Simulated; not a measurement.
# Structures of GaAs: which is lowest?

Plane-wave DFT with scalar-relativistic PAW potentials, cutoff 420 eV, Γ-centred meshes chosen by cell and gap, Gaussian smearing with energies taken to zero width. Every cell was relaxed (cell and atoms) in a run of its own, within the symmetry of its start. Functional: LDA.

Relaxed structures (starts from databases or built by putting these elements on another compound's sites):
A. P6_3mc, 4 atoms in the computed cell, a = 3.947 Å, c = 6.512 Å; sites (symmetry × multiplicity) Ga 3m. × 2, As 3m. × 2; start: database
B. F-43m, 2 atoms in the computed cell, a = 5.603 Å; sites (symmetry × multiplicity) Ga -43m × 4, As -43m × 4; start: database

Rank them by energy. Could pressure change the order?

| structure | group | E − E(lowest) (meV/atom) | V (Å³/atom) | gap on mesh (eV) |
| --- | --- | --- | --- | --- |
| B | F-43m | 0.0 | 21.99 | 0.49 |
| A | P6_3mc | 11.3 | 21.97 | 0.50 |

B is lowest, 11 meV/atom under A. The two lowest differ in volume by under 3 %, too little for a first-order estimate of what pressure does to that pair (other pairs aren't weighed here); with rigid cells even 3 % in favour of the higher one would need about 3 GPa. Other structures may lie lower than all of these, and vibrations aren't counted.

Run times: of two timed runs behind this (LDA cell relaxation; inputs of 2 to 4 atoms), the shorter took 4 s of wall time and the longer 22 s, on 4 threads of Intel Xeon Platinum 8259CL (Skylake/Cascade Lake) or Intel Xeon at 2.7 GHz. The hosts were shared, and the program was a development build.
